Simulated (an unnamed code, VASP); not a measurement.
# B26P27W (W_B) in two plane-wave programs

Wanted: the spread between two codes on one cell, functional and k mesh. Of the first pair: The structure shown is the start of the unnamed-code relaxation below; VASP solves that cell, so the two are compared at the walk's first step.

Calculated with the unnamed code; plane waves, with VASP 6.6.1 beside it; r2SCAN.

## (1) The structure

The cell holds 54 atoms: 26 B, 27 P and 1 W. Cell: a = 9.623 Å, b = 9.623 Å, c = 9.623 Å, α = 60.0°, β = 60.0°, γ = 60.0°. It derives from BP (BP (F-43m)). Nearest the centre at fractional (0.667, 0.333, 0.667): W54 at 0.05 Å, P40 at 1.93 Å, P37 at 1.94 Å, P46 at 1.94 Å, P38 at 1.99 Å, B13 at 3.17 Å, B5 at 3.17 Å, B21 at 3.18 Å.

## (2) the unnamed code: relaxation, r2SCAN

The unnamed code runs on its PAW soft_1 files.

The two programs are compared at the cell with which this relaxation starts, whose forces are those of its first step.

input.yaml

```yaml
crystal:
  lattice:
    - [0.0, 6.80455623, 6.80455623]
    - [6.80455623, 0.0, 6.80455623]
    - [6.80455623, 6.80455623, 0.0]
  atoms:
    - { symbol: B, position: [0.0, 0.0, 0.0] }
    - { symbol: P, position: [0.25, 0.25, 0.25] }
    - { symbol: B, position: [0.0, 0.0, 0.33333333] }
    - { symbol: P, position: [0.25, 0.25, 0.58333333] }
    - { symbol: B, position: [0.0, 0.0, 0.66666667] }
    - { symbol: P, position: [0.25, 0.25, 0.91666667] }
    - { symbol: B, position: [0.0, 0.33333333, 0.0] }
    - { symbol: P, position: [0.25, 0.58333333, 0.25] }
    - { symbol: B, position: [0.0, 0.33333333, 0.33333333] }
    - { symbol: P, position: [0.25, 0.58333333, 0.58333333] }
    - { symbol: B, position: [0.0, 0.33333333, 0.66666667] }
    - { symbol: P, position: [0.25, 0.58333333, 0.91666667] }
    - { symbol: B, position: [0.0, 0.66666667, 0.0] }
    - { symbol: P, position: [0.25, 0.91666667, 0.25] }
    - { symbol: B, position: [0.0, 0.66666667, 0.33333333] }
    - { symbol: P, position: [0.25, 0.91666667, 0.58333333] }
    - { symbol: B, position: [0.0, 0.66666667, 0.66666667] }
    - { symbol: P, position: [0.25, 0.91666667, 0.91666667] }
    - { symbol: B, position: [0.33333333, 0.0, 0.0] }
    - { symbol: P, position: [0.58333333, 0.25, 0.25] }
    - { symbol: B, position: [0.33333333, 0.0, 0.33333333] }
    - { symbol: P, position: [0.58333333, 0.25, 0.58333333] }
    - { symbol: B, position: [0.33333333, 0.0, 0.66666667] }
    - { symbol: P, position: [0.58333333, 0.25, 0.91666667] }
    - { symbol: B, position: [0.33333333, 0.33333333, 0.0] }
    - { symbol: P, position: [0.58333333, 0.58333333, 0.25] }
    - { symbol: B, position: [0.33333333, 0.33333333, 0.33333333] }
    - { symbol: P, position: [0.58333333, 0.58333333, 0.58333333] }
    - { symbol: B, position: [0.33333333, 0.33333333, 0.66666667] }
    - { symbol: P, position: [0.58333333, 0.58333333, 0.91666667] }
    - { symbol: B, position: [0.33333333, 0.66666667, 0.0] }
    - { symbol: P, position: [0.58333333, 0.91666667, 0.25] }
    - { symbol: B, position: [0.33333333, 0.66666667, 0.33333333] }
    - { symbol: P, position: [0.58333333, 0.91666667, 0.58333333] }
    - { symbol: B, position: [0.33333333, 0.66666667, 0.66666667] }
    - { symbol: P, position: [0.58333333, 0.91666667, 0.91666667] }
    - { symbol: B, position: [0.66666667, 0.0, 0.0] }
    - { symbol: P, position: [0.91666667, 0.25, 0.25] }
    - { symbol: B, position: [0.66666667, 0.0, 0.33333333] }
    - { symbol: P, position: [0.91666667, 0.25, 0.58333333] }
    - { symbol: B, position: [0.66666667, 0.0, 0.66666667] }
    - { symbol: P, position: [0.91666667, 0.25, 0.91666667] }
    - { symbol: B, position: [0.66666667, 0.33333333, 0.0] }
    - { symbol: P, position: [0.91666667, 0.58333333, 0.25] }
    - { symbol: B, position: [0.66666667, 0.33333333, 0.33333333] }
    - { symbol: P, position: [0.91666667, 0.58333333, 0.58333333] }
    - { symbol: W, position: [0.66666667, 0.33333333, 0.66666667], spin: 1.0 }
    - { symbol: P, position: [0.91666667, 0.58333333, 0.91666667] }
    - { symbol: B, position: [0.66666667, 0.66666667, 0.0] }
    - { symbol: P, position: [0.91666667, 0.91666667, 0.25] }
    - { symbol: B, position: [0.66666667, 0.66666667, 0.33333333] }
    - { symbol: P, position: [0.91666667, 0.91666667, 0.58333333] }
    - { symbol: B, position: [0.66666667, 0.66666667, 0.66666667] }
    - { symbol: P, position: [0.91666667, 0.91666667, 0.91666667] }
  host:
    repeats: [3, 3, 3]
    atoms:
      - { symbol: B, position: [0.0, 0.0, 0.0] }
      - { symbol: P, position: [0.75, 0.75, 0.75] }
basis:
  ecutwfc: 500
  xc_grid: 2
hamiltonian:
  xc: r2scan
  pseudopotentials: { kind: paw, paw: { folder: soft_1 } }
kpoints:
  mp_grid: { grid: [2, 2, 2], shift: [0.5, 0.5, 0.5] }
magnetization:
  spin_polarized: true
  initial_magnetization: 1
  spin_locking: { lock_magnetization: hard }
scf:
  occupations: { method: fixed }
  max_iter: 80
output:
  forces: true
  charged_corrections:
    epsilon: 9.31
    static_epsilon: 9.42
    defect_position: [0.666667, 0.333333, 0.666667]
relax:
  f_tol: 0.02
  max_steps: 80
  random_displacement: { amplitude: 0.05, seed: 1809 }
checkpoint:
  write: "../q0_M1.relax.run"
  compress: false
  write_wavefunctions: true
  write_every: 100000
```

Command:

```console
$ dft run input.yaml --threads 4 --pin off --max-ram 7536MiB --backend cpu --events-out ev --progress --plain --runs-dir out
```

Numbers of over 12 decimals in the logs are rounded to 6 here.

Log:

```text
Warning: This run holds its total moment fixed (magnetization.spin_locking.lock_magnetization: hard) and mixes its density by anderson or broyden (scf.mixing.algorithm, typed or taken by auto). Slabs with a fixed moment have converged under broyden above another state at the same moment, at the default mixing steps and at smaller ones, and under scf.lower_state_search: standard, light or off a state that such a mixer [...]
Engine: dft, aarch64-unknown-linux-gnu
Pseudopotentials: kind: paw
Pseudopotential: B, paw, valence charge 3, recommended cutoff 500 eV (meta_gga), soft_1/B.paw
Pseudopotential: P, paw, valence charge 5, recommended cutoff 500 eV (meta_gga), soft_1/P.paw
Pseudopotential: W, paw, valence charge 14, recommended cutoff 500 eV (meta_gga), soft_1/W.paw
Functional definition: r2SCAN
  parameter k0 = 0.174
  parameter k1 = 0.065
  parameter a1 = 4.9479
  exchange = r2scan_x(k0 = k0, k1 = k1, a1 = a1)
  correlation = r2scan_c
Crystal: 54 atoms, lattice volume = 630.129 Å³
Basis set: ecut = 500 eV, 16049 PW (Γ), exchange–correlation on 144×144×144 points (8 copies of the dense FFT grid, shifted against one another)
Bands: 168, of which v1, the nominal top of the filled ones, is band 114 counted from 1 (113 counted from 0)
Symmetry: 1 space group operations
k-points: 4 of 8 (time reversal used)
Non-local potential: B, projectors of the file, l = 0: 2, l = 1: 2, l = 2: 1
Non-local potential: P, projectors of the file, l = 0: 2, l = 1: 2, l = 2: 1
Non-local potential: W, projectors of the file, l = 0: 3, l = 1: 2, l = 2: 2, l = 3: 1
PAW form: soft (Blöchl's): semilocal exchange-correlation on the pseudo side does not see the compensation charge
PAW frozen core: B, regenerated for the run's functional (the file was generated under x = pbe(κ = 0.804, μ = 0.219515), c = pbe(β = 0.066725))
PAW frozen core: P, regenerated for the run's functional (the file was generated under x = pbe(κ = 0.804, μ = 0.219515), c = pbe(β = 0.066725))
PAW frozen core: W, regenerated for the run's functional (the file was generated under x = pbe(κ = 0.804, μ = 0.219515), c = pbe(β = 0.066725))
PAW one-centre angular grid: B, 302 points (default); XC on 223 of its mesh's 2233 points in the sphere
PAW one-centre angular grid: P, 302 points (default); XC on 160 Gauss nodes
PAW one-centre angular grid: W, 590 points (default); XC on 160 Gauss nodes
Initial density: superposition of atomic densities (chi_scale 0.1, normalization cell)
Starting moments: Σ|m| = 1 μB on 1 of 54 sites
Initial wavefunctions: pseudopotential atomic-orbital guess
Functional: x = r2scan, c = r2scan; τ floored in thin density (d = 2e-4 eV/Å³)
SCF iter   1: F=—  HF=-34989.400210 eV  |F-HF|=—  |Δ(HF+E_count)|=         —  Δρ=4.47e-2 (↑4.30e-2 ↓4.47e-2)  dr2=5.72e1  dr2_τ=1.64e0  dr2_m=2.66e-1  M=1.000 μB ∫|m|=1.047 μB  β_m=1.20  ethr=3.10e-3  ⟨swp⟩=6.9  Hψ=5444  notcnv=0  defer=412
preconditioner: auto → Resta (q_TF=auto, 2.301 Å⁻¹)  ε∞=4.6  [insulator: Δε(μ)=0.187 eV  Ē_g=11.559 eV  n_scr=136 (ndim 8)  ℏωp=21.9 eV  f_vac=0.000  ε∞_Penn≈4.6]
spin=Collinear: Resta preconditioning applied to the charge; magnetization (m = ρ↑ − ρ↓) channel mixes plain (no charge-response kernel on spin).
SCF iter   2: F=—  HF=-34981.763681 eV  |F-HF|=—  |Δ(HF+E_count)|=    7.64e0  Δρ=3.00e-2 (↑3.00e-2 ↓2.98e-2)  dr2=2.31e1  dr2_τ=9.44e-2  dr2_m=1.42e-2  M=1.000 μB ∫|m|=1.070 μB  β_m=1.20  ethr=3.10e-3  ⟨swp⟩=3.1  Hψ=2129  notcnv=0  defer=410  κ⁻¹=1.0e0(r=1)
SCF iter   3: F=—  HF=-34978.898438 eV  |F-HF|=—  |Δ(HF+E_count)|=    2.87e0  Δρ=1.41e-2 (↑1.41e-2 ↓1.41e-2)  dr2=4.74e0  dr2_τ=2.24e-2  dr2_m=8.36e-3  M=1.000 μB ∫|m|=1.186 μB  β_m=1.20  ethr=3.10e-3  ⟨swp⟩=3.0  Hψ=1815  notcnv=0  defer=417  κ⁻¹=1.0e-1(r=2)
SCF iter   4: F=—  HF=-34978.497608 eV  |F-HF|=—  |Δ(HF+E_count)|=   4.01e-1  Δρ=5.77e-3 (↑5.77e-3 ↓5.74e-3)  dr2=8.51e-1  dr2_τ=4.66e-3  dr2_m=1.97e-3  M=1.000 μB ∫|m|=1.173 μB  β_m=1.20  ethr=2.09e-3  ⟨swp⟩=3.0  Hψ=2305  notcnv=0  defer=411  κ⁻¹=2.6e-2(r=3)
SCF iter   5: F=—  HF=-34978.479387 eV  |F-HF|=—  |Δ(HF+E_count)|=   1.82e-2  Δρ=2.56e-3 (↑2.56e-3 ↓2.55e-3)  dr2=1.84e-1  dr2_τ=5.91e-4  dr2_m=3.65e-4  M=1.000 μB ∫|m|=1.138 μB  β_m=1.20  ethr=3.75e-4  ⟨swp⟩=2.5  Hψ=980  notcnv=0  defer=420  κ⁻¹=2.8e-3(r=4)
[...]
k-point 2 ↑: bands = [... 110 lower, 8.8082, 8.9799, 9.6808, 10.1527, 11.3052, 11.6458, 12.0441, 12.1592, ... 50 higher]
  k-point 3 ↓: bands = [... 110 lower, 8.8459, 9.0286, 10.4078, 10.9508, 11.3718, 11.7264, 12.1085, 12.2572, ... 50 higher]
--- Relaxed structure (10 steps of the walk, 10 accepted, 0 SCFs on fresh bases) ---
  F+E_penalty+E_count = -34986.11025270 eV   max|allowed force component| = 1.633e-3 eV/Å
  atoms:
    - { symbol: B, position: [0.000501416, -0.000391493, 0.000684605] }
    - { symbol: P, position: [0.249643, 0.250235, 0.249962] }
    - { symbol: B, position: [0.000180168, -0.000135847, 0.333974] }
    - { symbol: P, position: [0.249739, 0.249979, 0.584095] }
    - { symbol: B, position: [0.00438048, -0.00517248, 0.668032] }
    - { symbol: P, position: [0.250477, 0.249009, 0.917245] }
    - { symbol: B, position: [0.000504668, 0.332587, 0.000750626] }
    - { symbol: P, position: [0.250344, 0.583140, 0.250285] }
    - { symbol: B, position: [0.0043606, 0.333923, 0.328944] }
    - { symbol: P, position: [0.250473, 0.583141, 0.583113] }
    - { symbol: B, position: [0.00499155, 0.333357, 0.667484] }
    - { symbol: P, position: [0.250656, 0.583101, 0.917200] }
    - { symbol: B, position: [0.000541061, 0.666605, 0.000713613] }
    - { symbol: P, position: [0.250078, 0.916441, 0.250547] }
    - { symbol: B, position: [0.000495069, 0.666565, 0.333726] }
    - { symbol: P, position: [0.249645, 0.915859, 0.584337] }
    - { symbol: B, position: [0.000505825, 0.666633, 0.666697] }
    - { symbol: P, position: [0.250349, 0.916172, 0.917252] }
    - { symbol: B, position: [0.333493, -0.000400475, 0.000671559] }
    - { symbol: P, position: [0.584212, 0.250205, 0.249335] }
    - { symbol: B, position: [0.333335, -0.000243341, 0.333856] }
    - { symbol: P, position: [0.571687, 0.237574, 0.571713] }
    - { symbol: B, position: [0.333610, -0.000606802, 0.667528] }
    - { symbol: P, position: [0.573365, 0.239508, 0.948314] }
    - { symbol: B, position: [0.328694, 0.333312, 0.00471619] }
    - { symbol: P, position: [0.582892, 0.583582, 0.250650] }
    - { symbol: B, position: [0.333605, 0.333416, 0.333508] }
    - { symbol: P, position: [0.573368, 0.614167, 0.573613] }
    - { symbol: B, position: [0.327940, 0.333419, 0.667516] }
    - { symbol: P, position: [0.583269, 0.583021, 0.917149] }
    - { symbol: B, position: [0.333823, 0.666296, 0.00040964] }
    - { symbol: P, position: [0.583768, 0.916099, 0.250206] }
    - { symbol: B, position: [0.333487, 0.666567, 0.333703] }
    - { symbol: P, position: [0.584215, 0.915192, 0.584326] }
    - { symbol: B, position: [0.328693, 0.670632, 0.667403] }
    - { symbol: P, position: [0.582896, 0.916538, 0.917696] }
    - { symbol: B, position: [0.667127, -0.00530183, 0.005488] }
    - { symbol: P, position: [0.916980, 0.249272, 0.250929] }
    - { symbol: B, position: [0.667346, -0.000372621, 0.333749] }
    - { symbol: P, position: [0.948628, 0.239590, 0.573689] }
    - { symbol: B, position: [0.667301, -0.00610733, 0.668106] }
    - { symbol: P, position: [0.917490, 0.249029, 0.917182] }
    - { symbol: B, position: [0.667919, 0.333387, 0.00402608] }
    - { symbol: P, position: [0.916985, 0.583654, 0.250585] }
    - { symbol: B, position: [0.667287, 0.333993, 0.328025] }
    - { symbol: P, position: [0.917491, 0.583055, 0.583148] }
    - { symbol: W, position: [0.665932, 0.331330, 0.665480] }
    - { symbol: P, position: [0.916985, 0.583062, 0.917175] }
    - { symbol: B, position: [0.666497, 0.666551, 0.000671305] }
    - { symbol: P, position: [0.917063, 0.916407, 0.250525] }
    - { symbol: B, position: [0.667111, 0.671381, 0.328815] }
    - { symbol: P, position: [0.916988, 0.916812, 0.583383] }
    - { symbol: B, position: [0.667928, 0.669855, 0.667523] }
    - { symbol: P, position: [0.916996, 0.916468, 0.917765] }
```

Elapsed: 12 min, on 4 threads of Arm Neoverse V1, shared host; peak memory 3.7 GiB.

## (3) VASP: single point, r2SCAN, start cell, pair 1

The same cell, functional and mesh now go to VASP, with its own data sets.

Lines of VASP's logs that name or quote its potential files are left out.

INCAR

```
SYSTEM = B26P27W
PREC = Accurate
ENCUT = 580
EDIFF = 1E-06
NELM = 200
ISMEAR = 0
SIGMA = 0.01
LREAL = Auto
ALGO = Normal
METAGGA = R2SCAN
LASPH = .TRUE.
NBANDS = 147
ISPIN = 2
MAGMOM = -0 -0 0.02 -0 0.02 0 -0 -0 -0 -0 -0 -0 0.02 -0 0.01 -0 -0 0.02 0.01 -0 0.01 0.01 0.01 -0 0.01 0.01 0 -0 -0 -0 -0 -0 -0 0 -0 0 -0 -0 -0 -0 -0 0 0 -0 -0 -0 -0 -0 -0 -0 -0 -0 -0 0.42
LMAXMIX = 4
LORBIT = 11
LWAVE = .FALSE.
LCHARG = .FALSE.
ISIF = 2
ISYM = 0
NUPDOWN = 1
GGA_COMPAT = .FALSE.
LMIXTAU = .TRUE.
```

POSCAR

```
B26P27W
1.0
    0.0000000000      6.8045562257      6.8045562257
    6.8045562257      0.0000000000      6.8045562257
    6.8045562257      6.8045562257      0.0000000000
B P W
26 27 1
Direct
    0.0017640386      0.0050860775      0.9956941351
    0.9965233589      0.9986491404      0.3395173650
    0.0014907658      0.0025024409      0.6690023345
    0.9953512031      0.3328268479      0.9995087115
    0.9975902176      0.3334379825      0.3392565839
    0.0051134856      0.3339525642      0.6661488052
    0.0042370875      0.6697305965      0.9963516357
    0.9949563941      0.6655536893      0.3384566787
    0.0007301725      0.6625374750      0.6644525153
    0.3391041125      0.9959719636      0.9979144856
    0.3280944305      0.0025669565      0.3318067961
    0.3270734970      0.0024774577      0.6694285195
    0.3392382138      0.3297470732      0.9975036579
    0.3299229113      0.3327131006      0.3394629897
    0.3330786645      0.3274483193      0.6702099812
    0.3303692299      0.6729565967      0.9980993617
    0.3329542625      0.6637486487      0.3305153085
    0.3370734143      0.6702707493      0.6631497853
    0.6661689388      0.9943946381      0.0044120438
    0.6628800395      0.9988639230      0.3394173585
    0.6619623456      0.0056049210      0.6663616038
    0.6723756625      0.3334414361      0.9985865353
    0.6703482709      0.3301763444      0.3291764262
    0.6650682792      0.6723522223      0.0002759181
    0.6635551019      0.6714114556      0.3357155006
    0.6653830683      0.6633820561      0.6728955347
    0.2524443098      0.2514762820      0.2524074228
    0.2460259633      0.2559957538      0.5819996733
    0.2554140847      0.2477323199      0.9123925638
    0.2454517157      0.5835926500      0.2486773485
    0.2479465881      0.5858047708      0.5877924096
    0.2452001930      0.5818844563      0.9219511592
    0.2463505252      0.9173375593      0.2557193948
    0.2497022500      0.9108391193      0.5856261405
    0.2560704831      0.9147469421      0.9161474743
    0.5887611722      0.2511157882      0.2457593772
    0.5855561873      0.2464977795      0.5882138184
    0.5820349437      0.2445598868      0.9201016631
    0.5848771570      0.5771105962      0.2513541579
    0.5814286588      0.5789604596      0.5888742582
    0.5856800749      0.5805823141      0.9123501657
    0.5861780501      0.9190661804      0.2510105646
    0.5845198964      0.9107031075      0.5840468310
    0.5843687477      0.9123344409      0.9145256198
    0.9169010135      0.2468824482      0.2559172769
    0.9139199962      0.2481106694      0.5896596144
    0.9215579668      0.2485669813      0.9116181562
    0.9104677505      0.5858700946      0.2529325856
    0.9181088807      0.5883311662      0.5783528520
    0.9230138295      0.5808103231      0.9148761938
    0.9219000170      0.9182922872      0.2470399897
    0.9206709140      0.9199754976      0.5800439983
    0.9194031605      0.9176784338      0.9104075702
    0.6679047611      0.3347294701      0.6604997227
```

KPOINTS

```
Points of the shifted mesh
8
Reciprocal
 0.2500000000  0.2500000000  0.2500000000 1
 0.2500000000  0.2500000000  0.7500000000 1
 0.2500000000  0.7500000000  0.2500000000 1
 0.2500000000  0.7500000000  0.7500000000 1
 0.7500000000  0.2500000000  0.2500000000 1
 0.7500000000  0.2500000000  0.7500000000 1
 0.7500000000  0.7500000000  0.2500000000 1
 0.7500000000  0.7500000000  0.7500000000 1
```

Potentials, in the order of the species: B, P and W (PBE family, release 64).

Command:

```console
$ export OMP_NUM_THREADS=3
$ mpirun -np 1 vasp_std
```

Log:

```text
[banner, memory and clock lines left out]
running    1 mpi-ranks, on    1 nodes
[...]
Offloading initialized ...    1 GPUs detected
[...]
|                                                                             |
|               ----> ADVICE to this user running VASP <----                  |
|                                                                             |
|     You enforced a specific xc type in the INCAR file but a different       |
|     [... a line on the potential file left out ...]
|     I HOPE YOU KNOW WHAT YOU ARE DOING!                                     |
|                                                                             |

 LDA part: xc-table for (None), standard interpolation
 POSCAR, INCAR and KPOINTS ok, starting setup
[...]
entering main loop
       N       E                     dE             d eps       ncg     rms          rms(c)
DAV:   1     0.658742171058E+03    0.65874E+03   -0.10687E+05  4704   0.150E+03
DAV:   2    -0.464331450517E+03   -0.11231E+04   -0.10587E+04  5656   0.253E+02
DAV:   3    -0.545522607831E+03   -0.81191E+02   -0.79707E+02  5888   0.651E+01
DAV:   4    -0.547476411990E+03   -0.19538E+01   -0.19395E+01  5848   0.111E+01
[...]
DAV:  13    -0.497459202467E+03   -0.15399E-04   -0.10980E-04  5640   0.295E-02    0.550E-02
DAV:  14    -0.497459208480E+03   -0.60128E-05   -0.28434E-05  5752   0.181E-02    0.202E-02
DAV:  15    -0.497459209189E+03   -0.70933E-06   -0.38245E-06  5064   0.561E-03
   1 F= -.49745921E+03 E0= -.49745921E+03  d E =-.642739E-05  mag=     1.0000
```

From OUTCAR (step 3):

```text
  FREE ENERGIE OF THE ION-ELECTRON SYSTEM (eV)
  ---------------------------------------------------
  free  energy   TOTEN  =      -497.4592091895 eV

  energy  without entropy=     -497.4592027621  energy(sigma->0) =     -497.45920598

 magnetization (x)
# of ion       s       p       d       tot
------------------------------------------
    1        0.000   0.000   0.000   0.000
    2        0.000   0.000   0.000   0.000
    3        0.005   0.017   0.000   0.022
    4       -0.000  -0.000   0.000  -0.000
    5        0.006   0.027   0.000   0.033
    6        0.004   0.014   0.000   0.018
    7       -0.000  -0.000   0.000  -0.000
    8        0.000   0.000   0.000   0.000
    9       -0.000  -0.001   0.000  -0.001
   10        0.000   0.000   0.000   0.000
   11       -0.000  -0.001   0.000  -0.001
   12        0.000   0.000   0.000   0.000
   13        0.003   0.021   0.000   0.025
[...]
--------------------------------------------------
tot          0.058   0.222   0.479   0.759

[... 1 further part left out ...]
```

The data set W keeps the semicore shell frozen, which is cheaper and a little less accurate.

## (4) Differences

Known differences besides the potentials themselves: VASP starts from the moments at which the unnamed code ended; VASP keeps PBE cores, the unnamed code makes them for the functional; fixed occupations in the unnamed code, narrow Gaussian smearing in VASP; the data sets hold 227 valence electrons in the unnamed code (on its PAW soft_1 files) and 219 in VASP; the cutoff is 500 eV in the unnamed code and 580 eV in VASP (PREC = Accurate, projectors in real space). Total energies have different zeros and are not compared.

Forces on 7 of the 54 atoms, those with the largest forces and the largest differences (eV/Å; atoms numbered as in POSCAR):

```
atom         unnamed x, y, z            VASP x, y, z
 B21   -1.610, 1.101, -0.549   -1.602, 1.107, -0.560
 B24   -1.593, 0.675, -0.730   -1.577, 0.677, -0.720
 P37  -8.025, -8.958, -8.019  -8.515, -9.480, -8.464
 P38    4.304, 4.968, -3.600    4.656, 5.287, -3.664
 P40    7.994, -7.717, 8.410    8.448, -8.117, 8.736
 P46    -6.918, 7.717, 8.000    -7.303, 8.126, 8.339
 W54    2.723, 3.543, -2.273    2.780, 3.665, -2.382
```

The forces differ by 108 meV/Å r.m.s., which is 4.8 % of the r.m.s. force of 2.240 eV/Å (both taken over all components). Moments aren't recorded for both runs of this pair, so they may hold unlike magnetic states.

## (5) the unnamed code: relaxation, r2SCAN

This run makes the geometry at which the two programs are then compared.

The structure compared here is the end of the unnamed-code relaxation.

This is the run of step 2 again, met here at its other cell.

(Part 1 of 2 ends here.)

[Lines on the potential files, build, host, timing and source positions are cut from VASP's logs without a mark.]

[Logs are printed without paths, hosts, clocks, repeated set-up lines and the standing remarks that a program may print on its own settings, such as how far it seeks lower states.]

[Hosts, paths, dates, database ids (printed as entryN), source tags and the programs' standing remarks are cut or masked in the printed files.]

[VASP runs that did not converge can be left out without a line of their own.]
